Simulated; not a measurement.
## MnIr: the effect of fixed moment

Crystal: MnIr.

```
Ir Mn
1.0
     2.72590    0.00000    0.00000
     0.00000    2.72590    0.00000
     0.00000    0.00000    3.64300
Ir Mn
1 1
Cartesian
  0.0000 0.0000 0.0000
  1.3629 1.3629 1.8215
```

Alike in all runs:

- Program: an electronic-structure code
- Task: single point
- Functional: PBE
- Potentials or basis: built-in PAW
- Cutoff: 420 eV (not typed: the program's choice for these potentials)
- k mesh: 8 × 8 × 6
- Occupations: fermi-dirac, width 0.05 eV

Task: One run gave: energy over the lowest run 46.4 meV/atom; pressure 7.2 GPa. Which fixed moment did it use?
A. 2.3
B. 1.1
C. 3.4
D. 9.2
E. 4.6

Result: C.

```tsv
fixed moment	spin	starting moments	energy over the lowest run (meV/atom)	pressure (GPa)
0	collinear spin, program default start	-	61.3	-17.2
1.1	collinear spin, ferromagnetic start	[0.1434782609, 0.9565217391] μB	0.9	-12.8
2.3	collinear spin, ferromagnetic start	[0.3, 2.0] μB	0.0	-3.5
3.4	collinear spin, ferromagnetic start	[0.4434782609, 2.9565217391] μB	46.4	7.2
4.6	collinear spin, ferromagnetic start	[0.6, 4.0] μB	298.6	19.4
5.8	collinear spin, ferromagnetic start	[0.7565217391, 5.0434782609] μB	837.9	36.9
6.9	collinear spin, ferromagnetic start	[0.9, 6.0] μB	1858.2	59.3
9.2	collinear spin, ferromagnetic start	[1.2, 8.0] μB	6271.5	131.2
```

Caveats: the total moment is fixed, so each spin has its own Fermi level; the thresholds are loose for stress; the pressure on the cell as given is tens of GPa (some runs); the starting moments weren't kept (some runs).

Run times: 8 timed runs behind this (PBE single point; inputs of 2 atoms) needed 1.2 to 3.3 s of wall time each (median 2.7 s), on 2 threads of Arm Neoverse V2. Launch command: `dft run input.yaml --threads 2 --pin off --max-ram 5632MiB --backend cpu --events-out ev --progress --plain --runs-dir out`. The hosts were shared, so the times are rough. The program was a development build.
